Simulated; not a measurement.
Runs of the program on Te2Pd (Merenskyite). Symmetry: P-3m1, No. 164, trigonal system. The conventional cell has a = 4.037 Å, b = 4.037 Å, c = 5.126 Å, α = 90.00°, β = 90.00°, γ = 120.00°. Around Te (site symmetry 3m) lie 3 Pd at 2.66 Å. Pd (site symmetry -3m) has 6 Te at 2.66 Å as nearest neighbours.

| task | level | spin | cell | k mesh | cutoff (eV) | smearing | points for each segment of the path | gap on the mesh (eV) | pressure (GPa) | largest force (eV/Å) |
| --- | --- | --- | --- | --- | --- | --- | --- | --- | --- | --- |
| band structure | LDA | SOC, no magnetisation | as given | 6 × 6 × 4 | 420 | fermi-dirac 0.05 eV | 14 | none | 0.5 | (c) |
| band structure | PBEsol | off | as given | 8 × 8 × 5 | 420 | fermi-dirac 0.05 eV | 14 | none | (b) | 0.71 |
| relaxation of cell and atoms | PBEsol | off | relaxed | 8 × 8 × 5 | 420 | fermi-dirac 0.05 eV | - | none | 0.0 | - |
| band structure | r2SCAN | SOC, no magnetisation | as given | 6 × 6 × 4 | 500 | fermi-dirac 0.05 eV | 14 | none | 5.9 | (a) |
| single point | LDA | off | as given | 8 × 8 × 5 | 420 | gaussian 0.02 eV | - | none | 0.3 | 0.56 |

Alike in all rows: potentials or basis built-in PAW.

Fill in the values left out.

(a) 0.84; (b) 2.4; (c) 0.58.

Caveats: the PAW data sets come from PBE, with cores solved anew for the run's functional, which leaves a small shift of forces and pressure; the cell's inner coordinates are idealised or old, which leaves forces on the atoms (some runs); spin-orbit coupling is left out, which moves the levels of the heavy elements (some runs); the plane-wave basis is chosen anew once the cell has moved, so the energies of steps on either side of that aren't comparable (some runs).

A k mesh can miss the band edges, and rows without SOC leave out spin-orbit coupling on Pd, Te.

A gap of «none» marks a metal or a gap under the smearing width.

Runs at the PBE level aren't shown here.

Wall-clock times with 3 atoms in the input: LDA single point, 6.8 s; PBEsol band structure, 13 s; PBEsol cell relaxation, 31 s; LDA band structure with spin-orbit coupling, 1.7 min; r2SCAN band structure with spin-orbit coupling, 2.7 min. They ran on 2 threads of Intel Xeon at 2.5 GHz (Skylake/Cascade Lake). Launch command: `dft run input.yaml --threads 2 --pin off --max-ram 5632MiB --backend cpu --events-out ev --progress --plain --runs-dir out`. Each time covers all that its run computed. The hosts were shared, so the times are rough. The program was a development build.
